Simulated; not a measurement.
# Density of states of BiF3

```yaml
crystal:
  lattice:
    - [0.00000, 2.88249, 2.88249]
    - [2.88249, 0.00000, 2.88249]
    - [2.88249, 2.88249, 0.00000]
  atoms:
    - { symbol: Bi, position: [0.00000, 0.00000, 0.00000] }
    - { symbol: F, position: [0.25000, 0.25000, 0.25000] }
    - { symbol: F, position: [0.50000, 0.50000, 0.50000] }
    - { symbol: F, position: [0.75000, 0.75000, 0.75000] }
```

Structure from Materials Project entry mp-23301 (possibly hypothetical), not relaxed further.

No spin–orbit coupling, which matters for the heavy atoms here.

These are results of DFT, r2SCAN, all-electron LAPW, scalar-relativistic, not measurements.

Numerical set-up: a Γ-centred 8×8×8 k mesh, Fermi–Dirac smearing of 0.02 eV, basis error target 1 meV/atom, no spin polarisation.

States per eV and cell, averaged over 0.4 eV, from -9.4 to 6.8 eV, with energies (bin centres) from the valence-band top; empty bins are left out. The partial columns, the largest 4 alone, are projections on Löwdin-orthogonalised atomic shells (those that the program's projection atoms carry: the occupied ones and, for some elements, an empty d or f shell; other empty shells have no column), summed over atoms of an element. Weights on diffuse s and p shells depend on that basis and aren't pure angular character.

```csv
E (eV),total,F 2p,Bi 6p,Bi 6s,F 2s
-9.3,1.43,0.35,0.00,1.07,0.01
-8.9,2.22,0.49,0.00,1.68,0.05
-8.5,0.77,0.14,0.00,0.60,0.03
-8.1,0.38,0.05,0.00,0.31,0.02
-7.7,0.18,0.01,0.00,0.15,0.01
-7.3,0.02,0.00,0.00,0.01,0.00
-4.9,1.11,0.89,0.21,0.00,0.00
-4.5,3.20,2.62,0.54,0.00,0.02
-4.1,4.74,4.01,0.64,0.01,0.05
-3.7,3.57,3.08,0.40,0.01,0.05
-3.3,2.33,2.15,0.13,0.01,0.01
-2.9,3.85,3.71,0.09,0.01,0.01
-2.5,5.22,5.12,0.04,0.01,0.00
-2.1,1.80,1.74,0.01,0.03,0.00
-1.7,2.54,2.08,0.02,0.40,0.01
-1.3,1.66,1.33,0.00,0.31,0.00
-0.9,0.93,0.83,0.06,0.02,0.01
-0.5,7.71,7.37,0.19,0.06,0.02
-0.1,6.35,6.16,0.03,0.11,0.00
4.7,0.08,0.01,0.06,0.00,0.01
5.1,0.95,0.11,0.72,0.02,0.08
5.5,2.61,0.39,1.90,0.03,0.20
5.9,1.29,0.23,0.94,0.01,0.08
6.3,2.01,0.32,1.62,0.00,0.03
6.7,5.17,0.88,4.16,0.00,0.05
```

(1) Which of the resolved shells contributes most in the top eV of the valence band?

Results:

(1) F 2p, with 96 % of all states there; Bi 6p follows with 2 %.

Cost: the run behind this (4 atoms in its input) needed 24 s of wall time on one thread (processor not recorded). The program was a development build.
